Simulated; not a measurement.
# BaMgF4: competing structures

All numbers below come from DFT PBE, scalar-relativistic, plane waves, PAW. All cells share a 420 eV cutoff and Γ-centred k meshes spaced at most about 0.3 Å⁻¹ (2π included). No spin polarisation.

Formation energies are uncorrected and refer to the elements' standard structures at the same level (F₂ as a molecule).

These are static total energies at zero pressure. Larger cells and other orderings weren't all tried, so the list isn't exhaustive. Kohn–Sham gaps at this level usually fall short of measured ones.

Invented guesses and database cells were relaxed alike, and ends that match in structure were merged. ΔE counts from the first row. Coordination counts F atoms around Ba and Mg (those within 1.25 times the shortest such distance or 1.15 times the sum of covalent radii; a plus sign parts nearer from farther groups; the shortest distance is added where it is long for a bond). The ends were matched against large subsets of the Crystallography Open Database and the Materials Project, so a missing match doesn't prove that a structure is unreported.

```tsv
#	reached from	type and space group	atoms	Å³/atom	coordination	ΔE (meV/atom)	gap on mesh (eV)	in databases
1	a measured cell (COD)	Cmc2_1 (No. 36)	12	15.2	Ba 9, Mg 6	0	6.85	COD
2	GdCrO4 type (I4_1/amd)	zircon, I4_1/amd (No. 141)	12	19.5	Ba 8, Mg 4	65	6.41	no match
3	random cell	Cm (No. 8)	6	18.2	Ba 8, Mg 5	104	6.14	no match
4	BaCaI4 type (Cm), changed on relaxing	Cmmm (No. 65)	6	17.4	Ba 6, Mg 2+4	158	5.78	no match
5	perovskite family, Dion-Jacobson layers, n = 1	P4/mmm (No. 123)	6	15.7	Ba 8, Mg 6	259	3.21	no match
6	VCrB4 type (P6/mmm)	P6/mmm (No. 191)	6	13.8	Ba 12, Mg 12 from 2.7 Å	1031	2.56	no match
```

The lowest: Space group Cmc2_1 (No. 36), orthorhombic, a = 4.145 Å, b = 14.909 Å, c = 5.916 Å. Around Ba lie 8 F at 2.63–2.89 Å, 1 F at 3.10 Å, 2 F at 3.46–3.48 Å and 2 Mg at 3.55 Å; Mg has 6 F at 1.97–2.08 Å and 2 Ba at 3.55 Å; F on its first site is surrounded by 1 Mg at 2.02 Å, 2 F at 2.62–2.76 Å and 3 Ba at 2.65–2.69 Å; F on its second site is surrounded by 1 Mg at 1.97 Å, 2 Ba at 2.63 Å, 7 F at 2.76–3.13 Å and 1 Ba at 3.10 Å; around F on its third site lie 2 Mg at 1.98–2.06 Å, 1 F at 2.62 Å, 5 F at 2.85–2.87 Å and 2 Ba at 2.89 Å; 1 more site not described. Its energy over the elements is −3.703 eV/atom. It is a structure that the Crystallography Open Database (COD) lists.

Space group Cmc2_1 (No. 36). a = 4.145 Å, b = 14.909 Å, c = 5.916 Å, α = 90.00°, β = 90.00°, γ = 90.00°
```
atom  site  symmetry       x       y       z
  Ba    4a       m..  0.0000  0.8485  0.9564
  Mg    4a       m..  0.5000  0.9166  0.5001
   F    4a       m..  0.5000  0.8040  0.6883
   F    4a       m..  0.5000  0.8392  0.2297
   F    4a       m..  0.5000  0.9718  0.8191
   F    4a       m..  0.0000  0.9207  0.5157
```

The second: Space group I4_1/amd (No. 141), tetragonal, a = 8.013 Å, c = 7.278 Å. Ba is surrounded by 8 F at 2.66–2.76 Å and 2 Mg at 3.64 Å; Mg is surrounded by 4 F at 1.89 Å and 2 Ba at 3.64 Å; F has 1 Mg at 1.89 Å and 2 Ba at 2.66–2.76 Å. Counting F atoms around Ba and Mg, the first has Ba 9, Mg 6 and the second has Ba 8, Mg 4. Cells relaxed within their symmetry can be saddle points. Some structure types and database cells were kept out of the candidates from the start, so a known form may be missing.
